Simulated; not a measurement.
**ThAs: computed DOS**

```cif
data_structure
_symmetry_space_group_name_H-M 'Fm-3m'
_symmetry_Int_Tables_number 225
_cell_length_a 5.9720
_cell_length_b 5.9720
_cell_length_c 5.9720
_cell_angle_alpha 90.000
_cell_angle_beta 90.000
_cell_angle_gamma 90.000
_cell_volume 212.99
loop_
_atom_site_label
_atom_site_type_symbol
_atom_site_symmetry_multiplicity
_atom_site_Wyckoff_symbol
_atom_site_fract_x
_atom_site_fract_y
_atom_site_fract_z
_atom_site_occupancy
Th1 Th 4 a 0.00000 0.00000 0.00000 1
As1 As 4 b 0.50000 0.00000 0.00000 1
```

The runs use the primitive cell with vectors (0.000, 2.986, 2.986), (2.986, 0.000, 2.986), (2.986, 2.986, 0.000) Å, to which the k mesh refers.

The cell is COD entry 9008741, as deposited and not checked against the literature; nothing was relaxed.

No spin–orbit coupling, which matters for the heavy atoms here.

The calculation used an electronic-structure code, DFT, PBE, all-electron LAPW, scalar-relativistic.

Sampling and basis: a Γ-centred 10×10×10 k mesh, Fermi–Dirac smearing of 0.08 eV, basis error target 0.25 meV/atom, no spin polarisation.

States per eV and cell, averaged over 0.6 eV, from -11.8 to 1.8 eV, with energies (bin centres) from the Fermi level; empty bins are left out. The partial columns, the largest 4 alone, are projections on Löwdin-orthogonalised atomic shells (those that the program's projection atoms carry: the occupied ones and, for some elements, an empty d or f shell; other empty shells have no column), summed over atoms of an element. Weights on diffuse s and p shells depend on that basis and aren't pure angular character.

```tsv
E (eV)	total	Th 5f	Th 6d	As 4p	As 4s
-11.6	0.04	0.00	0.00	0.00	0.02
-11.0	0.78	0.00	0.14	0.00	0.48
-10.4	2.14	0.03	0.36	0.01	1.47
-9.8	0.37	0.01	0.03	0.00	0.29
-5.0	0.24	0.00	0.07	0.12	0.00
-4.4	1.13	0.03	0.30	0.59	0.01
-3.8	1.24	0.05	0.29	0.68	0.02
-3.2	2.10	0.07	0.74	1.18	0.02
-2.6	3.93	0.17	1.27	2.26	0.03
-2.0	1.35	0.16	0.35	0.77	0.00
-1.4	0.18	0.03	0.08	0.06	0.00
-0.8	0.58	0.12	0.34	0.10	0.00
-0.2	1.17	0.37	0.64	0.11	0.00
0.4	1.58	0.69	0.71	0.08	0.00
1.0	2.51	1.59	0.75	0.04	0.00
1.6	7.51	6.31	0.92	0.04	0.02
```

(1) Which of the resolved shells contributes most within 0.3 eV of the Fermi level?

(2) Where is the centre of the filled Th 6d states between -14 eV and the top of the filled states?

Answers

(1) Th 6d, with 51 % of all states there; Th 5f follows with 36 %.

(2) -3.27 eV from the Fermi level.

The run behind this (2 atoms in its input) took 56 s of wall time on one thread (processor not recorded). The program was a development build.
